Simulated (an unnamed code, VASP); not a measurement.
# Cu2O (Cuprite): VASP beside the unnamed code

```
CELL_PARAMETERS angstrom
4.26000 0.08520 0.00000
0.08520 4.26000 0.00000
0.00000 0.00000 4.26000
ATOMIC_POSITIONS crystal
Cu 0.75000 0.25000 0.75000
Cu 0.75000 0.75000 0.25000
Cu 0.25000 0.75000 0.75000
Cu 0.25000 0.25000 0.25000
O 0.50000 0.50000 0.50000
O 0.00000 0.00000 0.00000
```

Alike in both runs: task single point; functional PBE; k mesh 5 × 5 × 5; occupations fermi-dirac, width 0.05 eV; no spin polarisation.

|  | VASP | unnamed code |
| --- | --- | --- |
| version | VASP 6.6.1 | unnamed code |
| potentials or method | VASP PAW PBE potentials, release 64 (Cu, O) | unnamed-code PAW |
| plane-wave cutoff (eV) | 520 | 420 |
| valence electrons in the cell | 56 | 88 |

```csv
,VASP,unnamed code,unnamed code less VASP
gap on the k mesh at the Fermi level (eV),0.51,0.51,-0.005
least direct gap on the mesh (eV),0.51,0.51,-0.005
pressure (GPa),4.4,3.5,-0.90
largest component of the traceless stress (GPa),2.94,2.83,-0.107
rms of the force components (eV/Å),0.221,0.212,-0.0091
```

Atom by atom the forces differ by 0.009 eV/Å (rms over components). The two sets of potentials don't hold the same shells in valence.

Caveats: an odd mesh through Γ misses points on the zone boundary, where band edges often lie (VASP); odd divisions of the mesh miss points on the zone boundary, where band edges often lie, so the gap on the mesh can be too wide (unnamed code); the pressure holds a Pulay correction of +0.4 GPa for the finite cutoff (unnamed code).

Time and hardware:

|  | VASP | unnamed code |
| --- | --- | --- |
| wall time | not given | 5.9 s |
| run on | 1 core | 2 threads |
| processor | AMD EPYC 7R43 (Zen 3) | Intel Xeon Platinum 8488C (Sapphire Rapids) |
| launch command | `mpirun -np 1 vasp_std > vasp.out` | `dft run input.yaml --threads 2 --pin off --max-ram 5632MiB --backend cpu --events-out ev --progress --plain --runs-dir out` |

Each time is that of a single run on a host shared with other jobs, which can slow it. A time includes anything else that the run computed. The unnamed code was a development build.
